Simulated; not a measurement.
# Cd2SeS: an internal coordinate against the cell

Aim: map the energy of Cd₂SeS (P3m1, No. 156; 4 atoms in the cell) over two coordinates, and find its wells, ridges and stiffness.

Program: an electronic-structure code. Level of theory: DFT PBE, scalar-relativistic, plane waves, PAW. These are calculated values, not measurements.

1 further run of the same task is left out (set aside as unsound or not needed).

### 1 Starting point

It takes space group P3m1 (No. 156, trigonal). The conventional cell has a = 4.287 Å, b = 4.287 Å, c = 6.999 Å, α = 90.00°, β = 90.00°, γ = 120.00°. Around Cd (site symmetry 3m) lie 1 S at 2.57 Å and 3 Se at 2.65 Å. Around Cd (site symmetry 3m) lie 3 S at 2.60 Å and 1 Se at 2.69 Å. Se (site symmetry 3m) is surrounded by 4 Cd at 2.65 to 2.69 Å. Around S (site symmetry 3m) lie 4 Cd at 2.57 to 2.60 Å.

As a file:

```cif
data_structure
_symmetry_space_group_name_H-M 'P 1'
_symmetry_Int_Tables_number 1
_cell_length_a 4.2868
_cell_length_b 4.2868
_cell_length_c 6.9985
_cell_angle_alpha 90.000
_cell_angle_beta 90.000
_cell_angle_gamma 120.000
_cell_volume 111.38
loop_
_atom_site_label
_atom_site_type_symbol
_atom_site_fract_x
_atom_site_fract_y
_atom_site_fract_z
_atom_site_occupancy
Cd1 Cd 0.00000 0.00000 0.48915 1
Cd2 Cd 0.33333 0.66667 0.01046 1
Se1 Se 0.33333 0.66667 0.62637 1
S1 S 0.00000 0.00000 0.12202 1
```

It goes back to an entry of the Materials Project, which need not be the stable form.

This cell was relaxed beforehand with the same method: volume 27.85 Å³/atom, gap on the mesh 0.68 eV.

### 2 Plan of the scan

Atoms count from 1 in the order of the input.

The energy is mapped over a free internal coordinate and the cell.

The axes are (1) shift of Cd2 along [0 0 1], its symmetry partners moved as symmetry demands (measured in the relaxed cell): 5 values from −0.308 Å; (2) volume per atom at fixed shape: 5 values from 25.62 to 30.07 Å³.

Nothing else is relaxed (all other coordinates fixed). Energies count from the relaxed crystal. Points are written as (first, second).

Below, 8 of the grid's runs; all are launched alike.

### 3 Point (0.308 Å, 27.85 Å³)

Input file input.yaml:

```yaml
crystal:
  lattice:
    - [4.2868478869, 0.0, 0.0]
    - [-2.1434239435, 3.7125191723, 0.0]
    - [0.0, 0.0, 6.998511746]
  atoms:
    - { symbol: Cd, position: [0.0, 0.0, 0.4891501312] }
    - { symbol: Cd, position: [0.3333333333, 0.6666666667, 0.0544731143] }
    - { symbol: Se, position: [0.3333333333, 0.6666666667, 0.6263678731] }
    - { symbol: S, position: [0.0, 0.0, 0.122017238] }
basis:
  ecutwfc: 420
kpoints:
  mp_grid: { grid: [9, 9, 4] }
hamiltonian:
  xc: pbe
  pseudopotentials: { kind: paw }
scf:
  occupations: { method: gaussian, width: 0.05 }
output:
  forces: true
  stress: true
  eigenvalues: true
```

The run is started by

```bash
$ dft run input.yaml --threads 1 --pin off --max-ram 2048MiB --backend cpu --events-out ev --progress --plain --runs-dir out
```

Log, shortened:

```text
Warning: RAYON_NUM_THREADS=1 ignored (pool sized by the plan → 1); use --threads N
[...]
Pseudopotentials: kind: paw
Pseudopotential: Cd, paw, valence charge 20, recommended cutoff 420 eV (normal), Cd.paw
Pseudopotential: Se, paw, valence charge 16, recommended cutoff 420 eV (normal), Se.paw
Pseudopotential: S, paw, valence charge 6, recommended cutoff 420 eV (normal), S.paw
Functional definition: PBE
[...]
Crystal: 4 atoms, lattice volume = 111.381 Å³
Basis set: ecut = 420 eV, 2177 PW (Γ), exchange–correlation on 60×60×96 points (8 copies of the dense FFT grid, shifted against one another)
Bands: 38, of which v1, the nominal top of the filled ones, is band 31 counted from 1 (30 counted from 0)
Symmetry: 6 space group operations
Space group: P3m1 (ITA 156), of the structure as read, at distance tolerance 4.8e-5 Å
k-points: 43 of 324 (time reversal used)
[...]
SCF iter   1: F=—  HF=-22882.430062 eV  |F-HF|=—  |Δ(HF+E_count)|=         —  Δρ=9.96e-4  dr2=2.75e-3  ethr=1.77e-3  ⟨swp⟩=6.6  Hψ=6393  notcnv=0  defer=13
[...]
SCF iter   7: F=-22882.430895 eV  HF=-22882.430895 eV  |F-HF|=1.36e-8  |Δ(HF+E_count)|=   1.89e-7  Δρ=2.81e-6  dr2=1.37e-8  ethr=1.61e-10  ⟨swp⟩=6.9  Hψ=6293  notcnv=0
[...]
SCF converged after 7 iterations
Free energy (F): -22882.430895 eV
[...]
E sigma→0 (E₀):  -22882.430895 eV
Entropy (-TS):   -0.000000 eV (-0.000 meV/atom)
Fermi energy:    7.008020 eV
[...]
--- Forces (eV/Å), atoms counted from 1 ---
  atom   1  Cd    -0.00000000    -0.00000000     0.41469458
  atom   2  Cd     0.00000000     0.00000000    -0.84189388
  atom   3  Se     0.00000000    -0.00000000     0.32708670
  atom   4  S     -0.00000000    -0.00000000     0.10012885
[...]
--- Stress (GPa, compression-positive) ---
        1.156802      -0.000000       0.000000
       -0.000000       1.156802      -0.000000
        0.000000      -0.000000      -0.958447
  P = ⅓ Tr σ = 0.4517 GPa (4.517 kbar)
--- Band table (eV; the first three rows and the last of 43) ---
[...]
```

Run time: 26 s. Hardware: 1 thread of Arm Neoverse N1, shared host; peak memory 0.41 GiB.

That is 41 meV/atom from the zero.

### 4 The run at (0.000 Å, 26.73 Å³)

Input file input.yaml:

```yaml
crystal:
  lattice:
    - [4.2289355186, 0.0, 0.0]
    - [-2.1144677593, 3.6623655901, 0.0]
    - [0.0, 0.0, 6.9039666629]
  atoms:
    - { symbol: Cd, position: [0.0, 0.0, 0.4891501312] }
    - { symbol: Cd, position: [0.3333333333, 0.6666666667, 0.0104637576] }
    - { symbol: Se, position: [0.3333333333, 0.6666666667, 0.6263678731] }
    - { symbol: S, position: [0.0, 0.0, 0.122017238] }
basis:
  ecutwfc: 420
kpoints:
  mp_grid: { grid: [9, 9, 4] }
hamiltonian:
  xc: pbe
  pseudopotentials: { kind: paw }
scf:
  occupations: { method: gaussian, width: 0.05 }
output:
  forces: true
  stress: true
  eigenvalues: true
  write_density: true
  write_potential: true
  elf: true
  volumetric_format: npy
```

The run is started by

```bash
$ dft run input.yaml --threads 1 --pin off --max-ram 2048MiB --backend cpu --events-out ev --progress --plain --runs-dir out
```

Log, shortened:

```text
Warning: RAYON_NUM_THREADS=1 ignored (pool sized by the plan → 1); use --threads N
[...]
[... 5 set-up lines as earlier in the session ...]
[...]
Crystal: 4 atoms, lattice volume = 106.928 Å³
Basis set: ecut = 420 eV, 2093 PW (Γ), exchange–correlation on 60×60×96 points (8 copies of the dense FFT grid, shifted against one another)
Bands: 38, of which v1, the nominal top of the filled ones, is band 31 counted from 1 (30 counted from 0)
[... 1 set-up line as earlier in the session ...]
Space group: P3m1 (ITA 156), of the structure as read, at distance tolerance 4.7e-5 Å
k-points: 43 of 324 (time reversal used)
[...]
SCF iter   1: F=—  HF=-22882.563043 eV  |F-HF|=—  |Δ(HF+E_count)|=         —  Δρ=7.68e-4  dr2=1.30e-3  ethr=1.77e-3  ⟨swp⟩=6.5  Hψ=6310  notcnv=0  defer=8
[...]
SCF iter   6: F=-22882.564371 eV  HF=-22882.564371 eV  |F-HF|=1.13e-7  |Δ(HF+E_count)|=   9.04e-7  Δρ=7.89e-6  dr2=9.53e-8  ethr=1.61e-10  ⟨swp⟩=9.9  Hψ=11456  notcnv=0
[...]
SCF converged after 6 iterations
Free energy (F): -22882.564371 eV
[...]
E sigma→0 (E₀):  -22882.564371 eV
Fermi energy:    7.564292 eV
[...]
--- Forces (eV/Å), atoms counted from 1 ---
  atom   1  Cd     0.00000000    -0.00000000    -0.01705197
  atom   2  Cd     0.00000000     0.00000000     0.00736498
  atom   3  Se    -0.00000000     0.00000000     0.03943675
  atom   4  S      0.00000000    -0.00000000    -0.02978914
[...]
--- Stress (GPa, compression-positive) ---
        2.182496       0.000000       0.000000
        0.000000       2.182496      -0.000000
        0.000000      -0.000000       2.200322
  P = ⅓ Tr σ = 2.1884 GPa (21.884 kbar)
--- Band table (eV; the first three rows and the last of 43) ---
[...]
```

It took 35 s on 1 thread of Arm Neoverse N1, shared host; peak memory 0.4 GiB.

Density in a lattice plane of the grid's cell (edges 4.23 and 6.90 Å, at 0.667 of the third edge), which holds Cd and Se.

Ten even steps from '0' (0.02 e/Å³) to '9' (27.83 e/Å³):
```
00013420000000
00000000000000
00000000000000
00000000000000
00000000000000
00001200000000
00017930000000
00017930000000
00001100000000
00000000000000
00000000000000
00000000000000
00000000000000
00000000000000
00000000000000
00000000000000
00000000000000
00001110000000
00025630000000
00037841000000
```
Columns run along the first of these edges and rows up along the second, over one cell in 14 and 20 even steps from the bottom left corner. Atoms in the plane (fractional): Cd at (0.33, 0.01), Se at (0.33, 0.63).

ELF in the same plane.

Ten even steps from '0' (0.02) to '9' (0.88):
```
11356754211221
01233432110000
01111111100000
13566665420000
36889998741001
57887688862001
58862258873112
58972258862112
37887689852111
25788888631111
13567776311111
11233432111111
00000000000111
10000000001111
21000000023443
42111111135665
42123321136776
41245542136776
31358864224665
21469974212453
```
Columns run along the first of these edges and rows up along the second, over one cell in 14 and 20 even steps from the bottom left corner. Atoms in the plane (fractional): Cd at (0.33, 0.01), Se at (0.33, 0.63).

Both are smooth fields of the valence electrons: close to the nuclei they are not physical.

Maxima of ELF outside the ion cores: 0.88 in the shell around S, 0.8 Å from S; 0.82 in the shell around Se, 0.9 Å from Se.

On the map this point reads 7 meV/atom.

### 5 Point (−0.154 Å, 27.85 Å³)

Input file input.yaml:

```yaml
crystal:
  lattice:
    - [4.2868478869, 0.0, 0.0]
    - [-2.1434239435, 3.7125191723, 0.0]
    - [0.0, 0.0, 6.998511746]
  atoms:
    - { symbol: Cd, position: [0.0, 0.0, 0.4891501312] }
    - { symbol: Cd, position: [0.3333333333, 0.6666666667, -0.0115409208] }
    - { symbol: Se, position: [0.3333333333, 0.6666666667, 0.6263678731] }
    - { symbol: S, position: [0.0, 0.0, 0.122017238] }
basis:
  ecutwfc: 420
kpoints:
  mp_grid: { grid: [9, 9, 4] }
hamiltonian:
  xc: pbe
  pseudopotentials: { kind: paw }
scf:
  occupations: { method: gaussian, width: 0.05 }
output:
  forces: true
  stress: true
  eigenvalues: true
```

The run is started by

```bash
$ dft run input.yaml --threads 1 --pin off --max-ram 2048MiB --backend cpu --events-out ev --progress --plain --runs-dir out
```

Log, shortened:

```text
[...]
SCF converged after 7 iterations
Free energy (F): -22882.521353 eV
[...]
E sigma→0 (E₀):  -22882.521353 eV
Fermi energy:    6.933215 eV
[...]
--- Forces (eV/Å), atoms counted from 1 ---
  atom   1  Cd    -0.00000000    -0.00000000    -0.23307778
  atom   2  Cd     0.00000000    -0.00000000     1.03549719
  atom   3  Se    -0.00000000     0.00000000    -0.65616092
  atom   4  S     -0.00000000    -0.00000000    -0.14628851
[...]
--- Stress (GPa, compression-positive) ---
       -0.496863      -0.000000       0.000000
       -0.000000      -0.496863      -0.000000
        0.000000      -0.000000       1.888130
  P = ⅓ Tr σ = 0.2981 GPa (2.981 kbar)
--- Band table (eV; the first three rows and the last of 43) ---
[...]
```

Wall time 30 s (1 thread of Arm Neoverse N1, shared host); peak memory 0.41 GiB.

That is 18 meV/atom from the zero.

### 6 Point (0.154 Å, 27.85 Å³)

Edit input.yaml of step 5 so:

```diff
@@ -7,3 +7,3 @@
     - { symbol: Cd, position: [0.0, 0.0, 0.4891501312] }
-    - { symbol: Cd, position: [0.3333333333, 0.6666666667, -0.0115409208] }
+    - { symbol: Cd, position: [0.3333333333, 0.6666666667, 0.032468436] }
     - { symbol: Se, position: [0.3333333333, 0.6666666667, 0.6263678731] }
```

The run is started by

```bash
$ dft run input.yaml --threads 1 --pin off --max-ram 2048MiB --backend cpu --events-out ev --progress --plain --runs-dir out
```

Log, shortened:

```text
[...]
SCF converged after 7 iterations
Free energy (F): -22882.543982 eV
[...]
E sigma→0 (E₀):  -22882.543982 eV
Fermi energy:    6.988770 eV
[...]
--- Forces (eV/Å), atoms counted from 1 ---
  atom   1  Cd    -0.00000000    -0.00000000     0.21761633
  atom   2  Cd     0.00000000     0.00000000    -0.58145301
  atom   3  Se     0.00000000     0.00000000     0.27810563
  atom   4  S     -0.00000000    -0.00000000     0.08573089
[...]
--- Stress (GPa, compression-positive) ---
        0.574769      -0.000000       0.000000
       -0.000000       0.574769      -0.000000
        0.000000      -0.000000      -0.788059
  P = ⅓ Tr σ = 0.1205 GPa (1.205 kbar)
--- Band table (eV; the first three rows and the last of 43) ---
[...]
```

It took 29 s on 1 thread of Arm Neoverse N1, shared host; peak memory 0.41 GiB.

That is 12 meV/atom from the zero.

### 7 Grid point (0.308 Å, 26.73 Å³)

Input file input.yaml:

```yaml
crystal:
  lattice:
    - [4.2289355186, 0.0, 0.0]
    - [-2.1144677593, 3.6623655901, 0.0]
    - [0.0, 0.0, 6.9039666629]
  atoms:
    - { symbol: Cd, position: [0.0, 0.0, 0.4891501312] }
    - { symbol: Cd, position: [0.3333333333, 0.6666666667, 0.0544731143] }
    - { symbol: Se, position: [0.3333333333, 0.6666666667, 0.6263678731] }
    - { symbol: S, position: [0.0, 0.0, 0.122017238] }
basis:
  ecutwfc: 420
kpoints:
  mp_grid: { grid: [9, 9, 4] }
hamiltonian:
  xc: pbe
  pseudopotentials: { kind: paw }
scf:
  occupations: { method: gaussian, width: 0.05 }
output:
  forces: true
  stress: true
  eigenvalues: true
```

The run is started by

```bash
$ dft run input.yaml --threads 1 --pin off --max-ram 2048MiB --backend cpu --events-out ev --progress --plain --runs-dir out
```

Log, shortened:

```text
[...]
SCF converged after 6 iterations
Free energy (F): -22882.388359 eV
[...]
E sigma→0 (E₀):  -22882.388359 eV
Fermi energy:    7.610648 eV
[...]
--- Forces (eV/Å), atoms counted from 1 ---
  atom   1  Cd     0.00000000    -0.00000000     0.41112772
  atom   2  Cd     0.00000000     0.00000000    -0.92910241
  atom   3  Se     0.00000000     0.00000000     0.48071356
  atom   4  S      0.00000000    -0.00000000     0.03726591
[...]
--- Stress (GPa, compression-positive) ---
        3.673938       0.000000       0.000000
        0.000000       3.673938      -0.000000
        0.000000      -0.000000       0.724746
  P = ⅓ Tr σ = 2.6909 GPa (26.909 kbar)
--- Band table (eV; the first three rows and the last of 43) ---
[...]
```

Wall time 27 s (1 thread of Arm Neoverse N1, shared host); peak memory 0.41 GiB.

Energy on the map's scale: 51 meV/atom.

### 8 The run at (−0.308 Å, 26.73 Å³)

Edit input.yaml of step 7 so:

```diff
@@ -7,3 +7,3 @@
     - { symbol: Cd, position: [0.0, 0.0, 0.4891501312] }
-    - { symbol: Cd, position: [0.3333333333, 0.6666666667, 0.0544731143] }
+    - { symbol: Cd, position: [0.3333333333, 0.6666666667, -0.0335455991] }
     - { symbol: Se, position: [0.3333333333, 0.6666666667, 0.6263678731] }
```

The run is started by

```bash
$ dft run input.yaml --threads 1 --pin off --max-ram 2048MiB --backend cpu --events-out ev --progress --plain --runs-dir out
```

Log, shortened:

```text
[...]
SCF converged after 7 iterations
Free energy (F): -22882.171174 eV
[...]
E sigma→0 (E₀):  -22882.171174 eV
Fermi energy:    7.550324 eV
[...]
--- Forces (eV/Å), atoms counted from 1 ---
  atom   1  Cd     0.00000000    -0.00000000    -0.50589438
  atom   2  Cd     0.00000000     0.00000000     3.11187118
  atom   3  Se     0.00000000     0.00000000    -2.24275246
  atom   4  S      0.00000000    -0.00000000    -0.36328080
[...]
--- Stress (GPa, compression-positive) ---
        0.942838       0.000000       0.000000
        0.000000       0.942838      -0.000000
        0.000000      -0.000000       9.002909
  P = ⅓ Tr σ = 3.6295 GPa (36.295 kbar)
--- Band table (eV; the first three rows and the last of 43) ---
[...]
```

Run time: 29 s. Hardware: 1 thread of Arm Neoverse N1, shared host; peak memory 0.41 GiB.

That is 106 meV/atom from the zero.

### 9 The run at (0.154 Å, 26.73 Å³)

Edit input.yaml of step 8 so:

```diff
@@ -7,3 +7,3 @@
     - { symbol: Cd, position: [0.0, 0.0, 0.4891501312] }
-    - { symbol: Cd, position: [0.3333333333, 0.6666666667, -0.0335455991] }
+    - { symbol: Cd, position: [0.3333333333, 0.6666666667, 0.032468436] }
     - { symbol: Se, position: [0.3333333333, 0.6666666667, 0.6263678731] }
```

The run is started by

```bash
$ dft run input.yaml --threads 1 --pin off --max-ram 2048MiB --backend cpu --events-out ev --progress --plain --runs-dir out
```

Log, shortened:

```text
[...]
SCF converged after 6 iterations
Free energy (F): -22882.511209 eV
[...]
E sigma→0 (E₀):  -22882.511209 eV
Fermi energy:    7.593494 eV
[...]
--- Forces (eV/Å), atoms counted from 1 ---
  atom   1  Cd     0.00000000    -0.00000000     0.20650120
  atom   2  Cd     0.00000000     0.00000000    -0.63798275
  atom   3  Se    -0.00000000     0.00000000     0.38519515
  atom   4  S      0.00000000    -0.00000000     0.04628159
[...]
--- Stress (GPa, compression-positive) ---
        2.929736       0.000000       0.000000
        0.000000       2.929736      -0.000000
        0.000000      -0.000000       1.095350
  P = ⅓ Tr σ = 2.3183 GPa (23.183 kbar)
--- Band table (eV; the first three rows and the last of 43) ---
[...]
```

Run time: 27 s. Hardware: 1 thread of Arm Neoverse N1, shared host; peak memory 0.41 GiB.

On the map this point reads 21 meV/atom.

### 10 The run at (−0.154 Å, 26.73 Å³)

Edit input.yaml of step 9 so:

```diff
@@ -7,3 +7,3 @@
     - { symbol: Cd, position: [0.0, 0.0, 0.4891501312] }
-    - { symbol: Cd, position: [0.3333333333, 0.6666666667, 0.032468436] }
+    - { symbol: Cd, position: [0.3333333333, 0.6666666667, -0.0115409208] }
     - { symbol: Se, position: [0.3333333333, 0.6666666667, 0.6263678731] }
```

The run is started by

```bash
$ dft run input.yaml --threads 1 --pin off --max-ram 2048MiB --backend cpu --events-out ev --progress --plain --runs-dir out
```

Log, shortened:

```text
Warning: RAYON_NUM_THREADS=1 ignored (pool sized by the plan → 1); use --threads N
[...]
[... 5 set-up lines as earlier in the session ...]
[...]
Crystal: 4 atoms, lattice volume = 106.928 Å³
Basis set: ecut = 420 eV, 2093 PW (Γ), exchange–correlation on 60×60×96 points (8 copies of the dense FFT grid, shifted against one another)
Bands: 38, of which v1, the nominal top of the filled ones, is band 31 counted from 1 (30 counted from 0)
[... 2 set-up lines as earlier in the session ...]
k-points: 43 of 324 (time reversal used)
[...]
SCF iter   1: F=—  HF=-22882.481889 eV  |F-HF|=—  |Δ(HF+E_count)|=         —  Δρ=7.71e-4  dr2=1.24e-3  ethr=1.77e-3  ⟨swp⟩=6.4  Hψ=6284  notcnv=0  defer=9
[...]
SCF iter   7: F=-22882.483324 eV  HF=-22882.483324 eV  |F-HF|=8.21e-9  |Δ(HF+E_count)|=   1.71e-7  Δρ=4.39e-6  dr2=2.10e-8  ethr=1.61e-10  ⟨swp⟩=6.7  Hψ=6535  notcnv=0
[...]
SCF converged after 7 iterations
Free energy (F): -22882.483324 eV
[...]
E sigma→0 (E₀):  -22882.483324 eV
Fermi energy:    7.541535 eV
[...]
--- Forces (eV/Å), atoms counted from 1 ---
  atom   1  Cd     0.00000000    -0.00000000    -0.25535179
  atom   2  Cd    -0.00000000     0.00000000     1.16310705
  atom   3  Se     0.00000000     0.00000000    -0.73413162
  atom   4  S      0.00000000    -0.00000000    -0.17365706
[...]
--- Stress (GPa, compression-positive) ---
        1.500033       0.000000       0.000000
        0.000000       1.500033      -0.000000
        0.000000      -0.000000       4.559012
  P = ⅓ Tr σ = 2.5197 GPa (25.197 kbar)
--- Band table (eV; the first three rows and the last of 43) ---
[...]
```

It took 29 s on 1 thread of Arm Neoverse N1, shared host; peak memory 0.41 GiB.

Energy on the map's scale: 28 meV/atom.

### 11 The map

25 points were computed. Energies in meV/atom, from the relaxed crystal:

| volume per atom at fixed shape (Å³) ↓, shift of Cd2 along [0 0 1], its symmetry partners moved alike (measured in the relaxed cell) (Å) → | −0.308 | −0.154 | 0.000 | 0.154 | 0.308 |
| --- | --- | --- | --- | --- | --- |
| 30.07 | 96 | 38 | 23 | 34 | 58 |
| 28.96 | 87 | 22 | 6 | 18 | 44 |
| 27.85 | 89 | 18 | 0 | 12 | 41 |
| 26.73 | 106 | 28 | 7 | 21 | 51 |
| 25.62 | 141 | 54 | 32 | 46 | 79 |

The pressure (GPa) at each point:

| volume per atom at fixed shape (Å³) ↓, shift of Cd2 along [0 0 1], its symmetry partners moved alike (measured in the relaxed cell) (Å) → | −0.308 | −0.154 | 0.000 | 0.154 | 0.308 |
| --- | --- | --- | --- | --- | --- |
| 30.07 | −2.1 | −2.9 | −3.1 | −3.0 | −2.8 |
| 28.96 | −0.6 | −1.5 | −1.7 | −1.6 | −1.3 |
| 27.85 | 1.3 | 0.3 | 0.0 | 0.1 | 0.5 |
| 26.73 | 3.6 | 2.5 | 2.2 | 2.3 | 2.7 |
| 25.62 | 6.6 | 5.3 | 4.9 | 5.1 | 5.5 |

The band gap on the k-mesh (eV) at each point:

```
volume per atom at fixed shape (Å³) ↓, shift of Cd2 along [0 0 1], its symmetry partners moved alike (measured in the relaxed cell) (Å) →  −0.308  −0.154  0.000  0.154  0.308
                                                                                                                                    30.07    0.55    0.60   0.51   0.34   0.14
                                                                                                                                    28.96    0.65    0.69   0.59   0.42   0.22
                                                                                                                                    27.85    0.76    0.78   0.68   0.51   0.32
                                                                                                                                    26.73    0.86    0.87   0.77   0.61   0.41
                                                                                                                                    25.62    0.97    0.96   0.87   0.70   0.51
```

### 12 What came out

| quantity | value |
| --- | --- |
| lowest point | (0.000 Å, 27.85 Å³), 0 meV/atom |
| highest computed point | (−0.308 Å, 25.62 Å³), 141 meV/atom above the lowest |
| pressure (GPa) | −3.1 at (0.000 Å, 30.07 Å³) to 6.6 at (−0.308 Å, 25.62 Å³); 0.0 at the lowest point |
| band gap on the k-mesh (eV) | 0.14 at (0.308 Å, 30.07 Å³) to 0.97 at (−0.308 Å, 25.62 Å³); 0.68 at the lowest point |
| time for all points | 13 min on 1 thread, shared host |

What this shows: The lowest computed point is at (0.000 Å, 27.85 Å³), which is the relaxed crystal itself. No other kind of well shows on this grid. The highest computed point, (−0.308 Å, 25.62 Å³), lies 141 meV/atom above the lowest. Round the minimum the two coordinates are nearly uncoupled. With the other coordinates free, the energies away from the reference would be the same or lower.

The gaps are Kohn-Sham values of a semilocal functional, not quasiparticle or optical gaps. Such gaps usually fall short of the measured ones.
